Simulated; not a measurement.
# TlBr: one cell under several functionals

How much do pressure and electronic structure of TlBr hang on the functional? The cell is held and solved under LDA, PBEsol, PBE. Some runs scale the volume too.

Program: an electronic-structure code. Level of theory: DFT, scalar-relativistic, functionals as named in each step. These are calculated values, not measurements.

### Step 1. The system as given

Symmetry: Fm-3m, No. 225, cubic system. Conventional cell: a = 6.684 Å, b = 6.684 Å, c = 6.684 Å, α = 90.00°, β = 90.00°, γ = 90.00°. Tl (site symmetry m-3m) is surrounded by 6 Br at 3.34 Å. Around Br (site symmetry m-3m) lie 6 Tl at 3.34 Å.

Coordinates:

```
Tl Br
1.0
     0.00000    3.34204    3.34204
     3.34204    0.00000    3.34204
     3.34204    3.34204    0.00000
Tl Br
1 1
Direct
  0.00000 0.00000 0.00000
  0.50000 0.50000 0.50000
```

Atoms are numbered in the order of the input: Tl1, Br2.

### Step 2. LDA, LAPW

The input, input.yaml:

```yaml
crystal:
  lattice:
    - [0.0, 3.3420417635, 3.3420417635]
    - [3.3420417635, 0.0, 3.3420417635]
    - [3.3420417635, 3.3420417635, 0.0]
  atoms:
    - { symbol: Tl, position: [0.0, 0.0, 0.0] }
    - { symbol: Br, position: [0.5, 0.5, 0.5] }
kpoints:
  mp_grid: { grid: [6, 6, 6] }
  band_path:
    path:
      - [0.0, 0.0, 0.0]
      - [0.5, 0.0, 0.5]
      - [0.625, 0.25, 0.625]
      - [0.375, 0.375, 0.75]
      - [0.0, 0.0, 0.0]
      - [0.5, 0.5, 0.5]
      - [0.5, 0.25, 0.75]
      - [0.5, 0.0, 0.5]
    npoints: 5
scf:
  occupations: { method: fermi_dirac, width: 0.02 }
hamiltonian:
  xc: lda
  pseudopotentials: { kind: all_electron, lapw: { basis_error: 0.001 } }
output:
  forces: true
  stress: true
  eigenvalues: true
```

The log of the run, cut to the lines that bear on the results:

```text
LAPW: plane waves up to 6.215 Å⁻¹, error target 1.0e-3 eV per atom; small_component_spin mean_spin; Br in spheres of 1.549 Å, 25 of its electrons in bands, Dirac shells []; Tl in spheres of 1.793 Å, 35 of its electrons in bands, Dirac shells []
[...]
Pseudopotentials: kind: all_electron
Pseudopotential: Tl, LAPW, valence charge 35, Koelling and Harmon's equation, gaussian nucleus
Pseudopotential: Br, LAPW, valence charge 25, Koelling and Harmon's equation, gaussian nucleus
Functional definition: SPW92
[...]
Crystal: 2 atoms, lattice volume = 74.656 Å³
Basis set: ecut = 147.15536646316562 eV, 307 PW (Γ), exchange–correlation at level 2
Bands: 36, of which v1, the nominal top of the filled ones, is band 30 counted from 1 (29 counted from 0)
Symmetry: 48 space group operations
Space group: Fm-3m (ITA 225), of the structure as read, at distance tolerance 4.2e-5 Å
k-points: 16 of 216
[...]
SCF iter   1: F=—  HF=-621316.427322 eV  |F-HF|=—  |Δ(HF+E_count)|=         —  Δρ=1.44e-2  dr2=4.42e-1  ethr=7.37e-4  ⟨swp⟩=2.2  Hψ=3481  notcnv=0
[...]
SCF iter   7: F=-621316.208796 eV  HF=-621316.208796 eV  |F-HF|=9.43e-9  |Δ(HF+E_count)|=   2.11e-7  Δρ=3.86e-6  dr2=2.67e-8  ethr=6.44e-10  ⟨swp⟩=2.9  Hψ=1741  notcnv=0
[...]
NSCF: frozen V_eff on 36 k-points
SCF converged after 7 iterations
Free energy (F): -621316.208796 eV
[...]
E sigma→0 (E₀):  -621316.208796 eV
Fermi energy:    7.125222 eV
[...]
--- Forces (eV/Å), atoms counted from 1 ---
  atom   1  Tl    -0.00000000     0.00000000    -0.00000000
  atom   2  Br     0.00000000    -0.00000000    -0.00000000
[...]
--- Stress (GPa, compression-positive) ---
       -2.339423       0.000000       0.000000
        0.000000      -2.339423       0.000000
        0.000000       0.000000      -2.339423
  P = ⅓ Tr σ = -2.3394 GPa (-23.394 kbar)
--- Band table (eV; the first three rows and the last of 16) ---
[...]
```

Wall time 8.3 s (1 thread, shared host).

This run gives: pressure -2.34 GPa; gap 1.95 eV, direct at L.

### Step 3. LDA, PAW

Changes to input.yaml since step 2:

```diff
@@ -25,3 +25,3 @@
   xc: lda
-  pseudopotentials: { kind: all_electron, lapw: { basis_error: 0.001 } }
+  pseudopotentials: { kind: paw }
 output:
@@ -30 +30,2 @@
   eigenvalues: true
+  efg: { contact_densities: true }
```

The log of the run, cut to the lines that bear on the results:

```text
Tl: output.efg is read without spin–orbit coupling, which moves field gradients at and beside such atoms by some per cent and up to a factor of two; PAW files take it under magnetization.noncollinear and magnetization.spin_orbit
[...]
Pseudopotentials: kind: paw
Pseudopotential: Tl, paw, valence charge 13, recommended cutoff 420 eV (normal)
Pseudopotential: Br, paw, valence charge 7, recommended cutoff 420 eV (normal)
[... 1 set-up line as earlier in the session ...]
[...]
Crystal: 2 atoms, lattice volume = 74.656 Å³
Basis set: ecut = 420 eV, 1459 PW (Γ)
Bands: 14, of which v1, the nominal top of the filled ones, is band 10 counted from 1 (9 counted from 0)
[... 2 set-up lines as earlier in the session ...]
k-points: 16 of 216
[...]
--- Forces (eV/Å), atoms counted from 1 ---
  atom   1  Tl    -0.00000000     0.00000000     0.00000000
  atom   2  Br     0.00000000    -0.00000000    -0.00000000
[...]
--- Stress (GPa, compression-positive) ---
       -2.345583       0.000000      -0.000000
        0.000000      -2.345583       0.000000
       -0.000000      -0.000000      -2.345583
  P = ⅓ Tr σ = -2.3456 GPa (-23.456 kbar)
--- PAW observables at the nuclei: V_zz in 10²¹ V/m², potentials from the cell's mean, atoms counted from 1 ---
  atom   1  Tl V_zz =    -0.000000   η = 0.0000   by run symmetry: forbidden
            electrostatic potential = -17127.910873 V   contact ρ = 15225586.390224 e/Å³
  atom   2  Br V_zz =    -0.000000   η = 0.0000   by run symmetry: forbidden
            electrostatic potential = -4907.589007 V   contact ρ = 291867.984289 e/Å³
--- Band table (eV; the first three rows and the last of 16) ---
  k-point 0: bands = ["-10.5073", "-6.6204", "-6.6204", "-6.6204", "-6.6174", "-6.6174", "-1.0195", "1.7270", "1.7270", "1.7270", "9.3408", "9.3408", "9.3408", "11.3017"]
[...]
```

It took 3.8 s on 1 thread, shared host.

This run gives: pressure -2.35 GPa; gap 1.95 eV, direct at L.

### Step 4. LDA, LAPW, volume × 0.96

The input, input.yaml:

```yaml
crystal:
  lattice:
    - [0.0, 3.2968735, 3.2968735]
    - [3.2968735, 0.0, 3.2968735]
    - [3.2968735, 3.2968735, 0.0]
  atoms:
    - { symbol: Tl, position: [0.0, 0.0, 0.0] }
    - { symbol: Br, position: [0.5, 0.5, 0.5] }
kpoints:
  mp_grid: { grid: [6, 6, 6] }
scf:
  occupations: { method: fermi_dirac, width: 0.02 }
hamiltonian:
  xc: lda
  pseudopotentials: { kind: all_electron, lapw: { basis_error: 0.001 } }
output:
  forces: true
  stress: true
  eigenvalues: true
```

The log of the run, cut to the lines that bear on the results:

```text
LAPW: plane waves up to 6.323 Å⁻¹, error target 1.0e-3 eV per atom; small_component_spin mean_spin; Br in spheres of 1.528 Å, 25 of its electrons in bands, Dirac shells []; Tl in spheres of 1.769 Å, 35 of its electrons in bands, Dirac shells []
[...]
[... 4 set-up lines as earlier in the session ...]
[...]
Crystal: 2 atoms, lattice volume = 71.670 Å³
Basis set: ecut = 152.33689623710148 eV, 331 PW (Γ), exchange–correlation at level 2
Bands: 36, of which v1, the nominal top of the filled ones, is band 30 counted from 1 (29 counted from 0)
[... 2 set-up lines as earlier in the session ...]
k-points: 16 of 216
[...]
SCF iter   1: F=—  HF=-621316.441066 eV  |F-HF|=—  |Δ(HF+E_count)|=         —  Δρ=1.42e-2  dr2=4.02e-1  ethr=6.70e-4  ⟨swp⟩=2.1  Hψ=3483  notcnv=0
[...]
SCF iter   7: F=-621316.246848 eV  HF=-621316.246848 eV  |F-HF|=3.84e-9  |Δ(HF+E_count)|=   1.92e-7  Δρ=3.48e-6  dr2=1.85e-8  ethr=6.12e-10  ⟨swp⟩=2.9  Hψ=1740  notcnv=0
[...]
SCF converged after 7 iterations
Free energy (F): -621316.246848 eV
[...]
E sigma→0 (E₀):  -621316.246848 eV
Fermi energy:    7.685096 eV
[...]
--- Forces (eV/Å), atoms counted from 1 ---
  atom   1  Tl    -0.00000000    -0.00000000    -0.00000000
  atom   2  Br     0.00000000    -0.00000000     0.00000000
[...]
--- Stress (GPa, compression-positive) ---
       -1.710945       0.000000      -0.000000
        0.000000      -1.710945      -0.000000
       -0.000000      -0.000000      -1.710945
  P = ⅓ Tr σ = -1.7109 GPa (-17.109 kbar)
--- Band table (eV; the first three rows and the last of 16) ---
[...]
```

Wall time 4.9 s (1 thread, shared host).

In short: pressure -1.71 GPa; gap on the k mesh 1.81 eV.

### Step 5. LDA, PAW, volume × 0.96

Changes to input.yaml since step 4:

```diff
@@ -14,3 +14,3 @@
   xc: lda
-  pseudopotentials: { kind: all_electron, lapw: { basis_error: 0.001 } }
+  pseudopotentials: { kind: paw }
 output:
@@ -19 +19,2 @@
   eigenvalues: true
+  efg: { contact_densities: true }
```

The log of the run, cut to the lines that bear on the results:

```text
Tl: output.efg is read without spin–orbit coupling, which moves field gradients at and beside such atoms by some per cent and up to a factor of two; PAW files take it under magnetization.noncollinear and magnetization.spin_orbit
[...]
[... 4 set-up lines as earlier in the session ...]
[...]
Crystal: 2 atoms, lattice volume = 71.670 Å³
Basis set: ecut = 420 eV, 1411 PW (Γ)
Bands: 14, of which v1, the nominal top of the filled ones, is band 10 counted from 1 (9 counted from 0)
[... 2 set-up lines as earlier in the session ...]
k-points: 16 of 216
[...]
--- Forces (eV/Å), atoms counted from 1 ---
  atom   1  Tl    -0.00000000     0.00000000     0.00000000
  atom   2  Br     0.00000000    -0.00000000     0.00000000
[...]
--- Stress (GPa, compression-positive) ---
       -1.717162       0.000000      -0.000000
        0.000000      -1.717162       0.000000
       -0.000000       0.000000      -1.717162
  P = ⅓ Tr σ = -1.7172 GPa (-17.172 kbar)
--- PAW observables at the nuclei: V_zz in 10²¹ V/m², potentials from the cell's mean, atoms counted from 1 ---
  atom   1  Tl V_zz =    +0.000000   η = 0.0000   by run symmetry: forbidden
            electrostatic potential = -17128.476836 V   contact ρ = 15225588.946340 e/Å³
  atom   2  Br V_zz =    -0.000000   η = 0.0000   by run symmetry: forbidden
            electrostatic potential = -4908.038360 V   contact ρ = 291868.382417 e/Å³
--- Band table (eV; the first three rows and the last of 16) ---
  k-point 0: bands = ["-10.2420", "-6.1917", "-6.1917", "-6.1917", "-6.1899", "-6.1899", "-0.6008", "2.0384", "2.0384", "2.0384", "9.9107", "9.9107", "9.9107", "11.7270"]
[...]
```

Wall time 2.8 s (1 thread, shared host).

This run gives: pressure -1.72 GPa; gap on the k mesh 1.81 eV.

### Step 6. PBEsol, LAPW

The input, input.yaml:

```yaml
crystal:
  lattice:
    - [0.0, 3.3420417635, 3.3420417635]
    - [3.3420417635, 0.0, 3.3420417635]
    - [3.3420417635, 3.3420417635, 0.0]
  atoms:
    - { symbol: Tl, position: [0.0, 0.0, 0.0] }
    - { symbol: Br, position: [0.5, 0.5, 0.5] }
kpoints:
  mp_grid: { grid: [6, 6, 6] }
  band_path:
    path:
      - [0.0, 0.0, 0.0]
      - [0.5, 0.0, 0.5]
      - [0.625, 0.25, 0.625]
      - [0.375, 0.375, 0.75]
      - [0.0, 0.0, 0.0]
      - [0.5, 0.5, 0.5]
      - [0.5, 0.25, 0.75]
      - [0.5, 0.0, 0.5]
    npoints: 5
scf:
  occupations: { method: fermi_dirac, width: 0.02 }
hamiltonian:
  xc: pbesol
  pseudopotentials: { kind: all_electron, lapw: { basis_error: 0.001 } }
output:
  forces: true
  stress: true
  eigenvalues: true
```

The log of the run, cut to the lines that bear on the results:

```text
LAPW: plane waves up to 6.211 Å⁻¹, error target 1.0e-3 eV per atom; small_component_spin mean_spin; Br in spheres of 1.548 Å, 25 of its electrons in bands, Dirac shells []; Tl in spheres of 1.794 Å, 35 of its electrons in bands, Dirac shells []
[...]
[... 3 set-up lines as earlier in the session ...]
Functional definition: PBEsol
[...]
Crystal: 2 atoms, lattice volume = 74.656 Å³
Basis set: ecut = 146.97274381830553 eV, 307 PW (Γ), exchange–correlation at level 2
Bands: 36, of which v1, the nominal top of the filled ones, is band 30 counted from 1 (29 counted from 0)
[... 2 set-up lines as earlier in the session ...]
k-points: 16 of 216
[...]
SCF iter   1: F=—  HF=-621507.990833 eV  |F-HF|=—  |Δ(HF+E_count)|=         —  Δρ=1.45e-2  dr2=4.50e-1  ethr=7.51e-4  ⟨swp⟩=2.2  Hψ=3480  notcnv=0
[...]
SCF iter   7: F=-621507.782372 eV  HF=-621507.782372 eV  |F-HF|=4.68e-8  |Δ(HF+E_count)|=   3.12e-6  Δρ=4.65e-6  dr2=3.72e-8  ethr=2.05e-9  ⟨swp⟩=3.0  Hψ=1785  notcnv=0
[...]
NSCF: frozen V_eff on 36 k-points
SCF converged after 7 iterations
Free energy (F): -621507.782372 eV
[...]
E sigma→0 (E₀):  -621507.782372 eV
Fermi energy:    7.405092 eV
[...]
--- Forces (eV/Å), atoms counted from 1 ---
  atom   1  Tl    -0.00000000     0.00000000     0.00000000
  atom   2  Br     0.00000000    -0.00000000     0.00000000
[...]
--- Stress (GPa, compression-positive) ---
       -1.018492       0.000000       0.000000
        0.000000      -1.018492       0.000000
        0.000000       0.000000      -1.018492
  P = ⅓ Tr σ = -1.0185 GPa (-10.185 kbar)
--- Band table (eV; the first three rows and the last of 16) ---
[...]
```

Run time: 8.7 s. Hardware: 1 thread, shared host.

In short: pressure -1.02 GPa; gap 2.05 eV, direct at L.

### Step 7. PBEsol, PAW

Changes to input.yaml since step 6:

```diff
@@ -25,3 +25,3 @@
   xc: pbesol
-  pseudopotentials: { kind: all_electron, lapw: { basis_error: 0.001 } }
+  pseudopotentials: { kind: paw }
 output:
@@ -30 +30,2 @@
   eigenvalues: true
+  efg: { contact_densities: true }
```

The log of the run, cut to the lines that bear on the results:

```text
Tl: output.efg is read without spin–orbit coupling, which moves field gradients at and beside such atoms by some per cent and up to a factor of two; PAW files take it under magnetization.noncollinear and magnetization.spin_orbit
[...]
[... 4 set-up lines as earlier in the session ...]
[...]
Crystal: 2 atoms, lattice volume = 74.656 Å³
Basis set: ecut = 420 eV, 1459 PW (Γ), exchange–correlation on 64×64×64 points (8 copies of the dense FFT grid, shifted against one another)
Bands: 14, of which v1, the nominal top of the filled ones, is band 10 counted from 1 (9 counted from 0)
[... 2 set-up lines as earlier in the session ...]
k-points: 16 of 216
[...]
--- Forces (eV/Å), atoms counted from 1 ---
  atom   1  Tl    -0.00000000     0.00000000    -0.00000000
  atom   2  Br     0.00000000    -0.00000000     0.00000000
[...]
--- Stress (GPa, compression-positive) ---
       -1.023018      -0.000000       0.000000
        0.000000      -1.023018      -0.000000
        0.000000      -0.000000      -1.023018
  P = ⅓ Tr σ = -1.0230 GPa (-10.230 kbar)
--- PAW observables at the nuclei: V_zz in 10²¹ V/m², potentials from the cell's mean, atoms counted from 1 ---
  atom   1  Tl V_zz =    -0.000000   η = 0.0000   by run symmetry: forbidden
            electrostatic potential = -17128.056996 V   contact ρ = 15264888.186586 e/Å³
  atom   2  Br V_zz =    +0.000000   η = 0.0000   by run symmetry: forbidden
            electrostatic potential = -4907.350373 V   contact ρ = 292715.745743 e/Å³
--- Band table (eV; the first three rows and the last of 16) ---
  k-point 0: bands = ["-10.2637", "-6.4315", "-6.4315", "-6.4315", "-6.4248", "-6.4248", "-0.6966", "1.9211", "1.9211", "1.9211", "9.6601", "9.6601", "9.6601", "11.5690"]
[...]
```

Run time: 4 s. Hardware: 1 thread, shared host.

This run gives: pressure -1.02 GPa; gap 2.05 eV, direct at L.

### Step 8. PBE, LAPW

Changes to input.yaml since step 7:

```diff
@@ -24,4 +24,4 @@
 hamiltonian:
-  xc: pbesol
-  pseudopotentials: { kind: paw }
+  xc: pbe
+  pseudopotentials: { kind: all_electron, lapw: { basis_error: 0.001 } }
 output:
@@ -30,2 +30 @@
   eigenvalues: true
-  efg: { contact_densities: true }
```

The log of the run, cut to the lines that bear on the results:

```text
LAPW: plane waves up to 6.213 Å⁻¹, error target 1.0e-3 eV per atom; small_component_spin mean_spin; Br in spheres of 1.549 Å, 25 of its electrons in bands, Dirac shells []; Tl in spheres of 1.793 Å, 35 of its electrons in bands, Dirac shells []
[...]
[... 3 set-up lines as earlier in the session ...]
Functional definition: PBE
[...]
Crystal: 2 atoms, lattice volume = 74.656 Å³
Basis set: ecut = 147.07225690749323 eV, 307 PW (Γ), exchange–correlation at level 2
Bands: 36, of which v1, the nominal top of the filled ones, is band 30 counted from 1 (29 counted from 0)
[... 2 set-up lines as earlier in the session ...]
k-points: 16 of 216
[...]
SCF iter   1: F=—  HF=-621703.365238 eV  |F-HF|=—  |Δ(HF+E_count)|=         —  Δρ=1.55e-2  dr2=5.06e-1  ethr=8.44e-4  ⟨swp⟩=2.1  Hψ=3477  notcnv=0
[...]
SCF iter   7: F=-621703.133917 eV  HF=-621703.133917 eV  |F-HF|=7.80e-8  |Δ(HF+E_count)|=   4.62e-6  Δρ=5.33e-6  dr2=4.79e-8  ethr=2.35e-9  ⟨swp⟩=3.0  Hψ=1792  notcnv=0
[...]
NSCF: frozen V_eff on 36 k-points
SCF converged after 7 iterations
Free energy (F): -621703.133917 eV
[...]
E sigma→0 (E₀):  -621703.133917 eV
Fermi energy:    7.599367 eV
[...]
--- Forces (eV/Å), atoms counted from 1 ---
  atom   1  Tl     0.00000000    -0.00000000    -0.00000000
  atom   2  Br     0.00000000    -0.00000000    -0.00000000
[...]
--- Stress (GPa, compression-positive) ---
        0.722288      -0.000000      -0.000000
       -0.000000       0.722288      -0.000000
       -0.000000      -0.000000       0.722288
  P = ⅓ Tr σ = 0.7223 GPa (7.223 kbar)
--- Band table (eV; the first three rows and the last of 16) ---
[...]
```

Run time: 8.4 s. Hardware: 1 thread, shared host.

In short: pressure 0.72 GPa; gap 2.17 eV, direct at L.

### Step 9. PBE, PAW

Changes to input.yaml since step 8:

```diff
@@ -25,3 +25,3 @@
   xc: pbe
-  pseudopotentials: { kind: all_electron, lapw: { basis_error: 0.001 } }
+  pseudopotentials: { kind: paw }
 output:
@@ -30 +30,2 @@
   eigenvalues: true
+  efg: { contact_densities: true }
```

The log of the run:

```text
Tl: output.efg is read without spin–orbit coupling, which moves field gradients at and beside such atoms by some per cent and up to a factor of two; PAW files take it under magnetization.noncollinear and magnetization.spin_orbit
Engine: dft
[... 4 set-up lines as earlier in the session ...]
  parameter kappa = 0.804
  parameter beta = 0.06672455060314922
  exchange = pbe_x(kappa = kappa, mu = beta*pi^2/3)
  correlation = pbe_c(beta = beta)
Crystal: 2 atoms, lattice volume = 74.656 Å³
Basis set: ecut = 420 eV, 1459 PW (Γ), exchange–correlation on 64×64×64 points (8 copies of the dense FFT grid, shifted against one another)
Bands: 14, of which v1, the nominal top of the filled ones, is band 10 counted from 1 (9 counted from 0)
[... 2 set-up lines as earlier in the session ...]
k-points: 16 of 216
Non-local potential: Tl, projectors of the file, l = 0: 2, l = 1: 2, l = 2: 2, l = 3: 1
Non-local potential: Br, projectors of the file, l = 0: 2, l = 1: 2, l = 2: 2
PAW form: soft (Blöchl's): semilocal exchange-correlation on the pseudo side does not see the compensation charge
PAW one-centre angular grid: Tl, 590 points (default); XC on 64 Gauss nodes
PAW one-centre angular grid: Br, 110 points (default); XC on 64 Gauss nodes
Initial density: superposition of atomic densities (neutral atoms: chi_scale 0, normalization atom), corrected by the library's trained network
Initial wavefunctions: pseudopotential atomic-orbital guess
Functional: x = pbe(κ = 0.804, μ = 0.2195149727645171), c = pbe(β = 0.06672455060314922)
SCF iter   1: F=—  HF=-14229.091229 eV  |F-HF|=—  |Δ(HF+E_count)|=         —  Δρ=1.04e-3  dr2=1.20e-3  ethr=1.77e-3  ⟨swp⟩=6.8  Hψ=1293  notcnv=0
preconditioner: auto → none  [insulator: Δε(μ)=2.178 eV  Ē_g=12.689 eV  σ=0.020 eV  W_gap=1.00  n_scr=14 (ndim 8)  ℏωp=19.2 eV  f_vac=0.061  D(μ)=0.00/eV (n_scr^D=0)  ε∞_Penn≈3.3]
SCF iter   2: F=—  HF=-14229.090470 eV  |F-HF|=—  |Δ(HF+E_count)|=   7.59e-4  Δρ=9.00e-4  dr2=1.39e-3  ethr=6.02e-6  ⟨swp⟩=3.1  Hψ=623  notcnv=0
SCF iter   3: F=—  HF=-14229.090112 eV  |F-HF|=—  |Δ(HF+E_count)|=   3.58e-4  Δρ=3.58e-4  dr2=2.20e-4  ethr=6.02e-6  ⟨swp⟩=2.1  Hψ=298  notcnv=0
SCF iter   4: F=—  HF=-14229.090110 eV  |F-HF|=—  |Δ(HF+E_count)|=   1.92e-6  Δρ=1.01e-4  dr2=1.07e-5  ethr=1.10e-6  ⟨swp⟩=2.0  Hψ=442  notcnv=0
SCF iter   5: F=—  HF=-14229.090112 eV  |F-HF|=—  |Δ(HF+E_count)|=   2.03e-6  Δρ=4.47e-5  dr2=2.90e-6  ethr=5.36e-8  ⟨swp⟩=2.3  Hψ=347  notcnv=0
SCF iter   6: F=—  HF=-14229.090112 eV  |F-HF|=—  |Δ(HF+E_count)|=   2.02e-7  Δρ=1.02e-5  dr2=1.58e-7  ethr=1.45e-8  ⟨swp⟩=2.1  Hψ=290  notcnv=0
SCF iter   7: F=-14229.090112 eV  HF=-14229.090112 eV  |F-HF|=1.40e-8  |Δ(HF+E_count)|=   7.55e-9  Δρ=3.45e-6  dr2=1.88e-8  ethr=5.00e-10  ⟨swp⟩=5.6  Hψ=1021  notcnv=0
SCF 1 converged in 7 iterations: F = -14229.090112 eV  dr2 = 1.88e-8
NSCF: frozen V_eff on 36 k-points
SCF converged after 7 iterations
Free energy (F): -14229.090112 eV
Harris-Foulkes:  -14229.090112 eV  (|F-HF|=1.40e-8)
Internal energy: -14229.090112 eV  (E = F + TS)
E sigma→0 (E₀):  -14229.090112 eV
Fermi energy:    4.752512 eV
--- Per-component energies (eV) ---
  E_band       = -72.738491
  E_kinetic    = 464.417060
  E_local      = -1375.717225  (includes V_loc(G=0)·N_el)
  E_nonlocal   = 388.104671
  E_hartree    = 488.249508
  E_xc         = -495.468339
  E_vxc        = -245.512181  (∫ρ·V_xc dr)
  E_paw        = -12408.420677  (= ΣΔE_a)
  E_vpaw       = -280.528698  (= ΣTr[D̂ρ^β])
  E_aug_tail   = 0.000035  (compensation charges beyond the density's cutoff)
  E_ewald      = -1290.255144
  E_smearing   = -0.000000  (= −TS)
  E_closure    = 0.000000  (closes the sum)
  Σ components = -14229.090112   (vs F -14229.090112, Δ=0.00e0)
--- Forces (eV/Å), atoms counted from 1 ---
  atom   1  Tl    -0.00000000     0.00000000    -0.00000000
  atom   2  Br     0.00000000     0.00000000    -0.00000000
  max |Σ_I F_I| component: 1.47e-29 eV/Å
--- Stress (GPa, compression-positive) ---
        0.719387      -0.000000      -0.000000
        0.000000       0.719387      -0.000000
       -0.000000      -0.000000       0.719387
  P = ⅓ Tr σ = 0.7194 GPa (7.194 kbar)
--- PAW observables at the nuclei: V_zz in 10²¹ V/m², potentials from the cell's mean, atoms counted from 1 ---
  atom   1  Tl V_zz =    -0.000000   η = 0.0000   by run symmetry: forbidden
            electrostatic potential = -17128.191382 V   contact ρ = 15284059.627433 e/Å³
  atom   2  Br V_zz =    +0.000000   η = 0.0000   by run symmetry: forbidden
            electrostatic potential = -4907.471530 V   contact ρ = 293243.471752 e/Å³
--- Band table (eV; the first three rows and the last of 16) ---
  k-point 0: bands = ["-10.1165", "-6.3379", "-6.3379", "-6.3379", "-6.3290", "-6.3290", "-0.5046", "2.0552", "2.0552", "2.0552", "9.8447", "9.8447", "9.8447", "11.8157"]
  k-point 1: bands = ["-10.0796", "-6.3391", "-6.3391", "-6.3376", "-6.3282", "-6.3282", "-0.8039", "2.0906", "2.0906", "2.4586", "8.3122", "9.1260", "9.1260", "11.5927"]
  k-point 2: bands = ["-10.0038", "-6.3538", "-6.3538", "-6.3380", "-6.3144", "-6.3144", "-1.2636", "2.1681", "2.1681", "3.2139", "6.6054", "8.1866", "8.1866", "11.9042"]
  k-point 15: bands = ["-9.9724", "-6.3415", "-6.3288", "-6.3131", "-6.2979", "-6.2464", "-0.6053", "0.9094", "1.3175", "2.4952", "8.0409", "8.7599", "8.7833", "11.3917"]
```

Wall time 4 s (1 thread, shared host).

Read from it: pressure 0.72 GPa; gap 2.17 eV, direct at L.

[end of part 1 of 2]
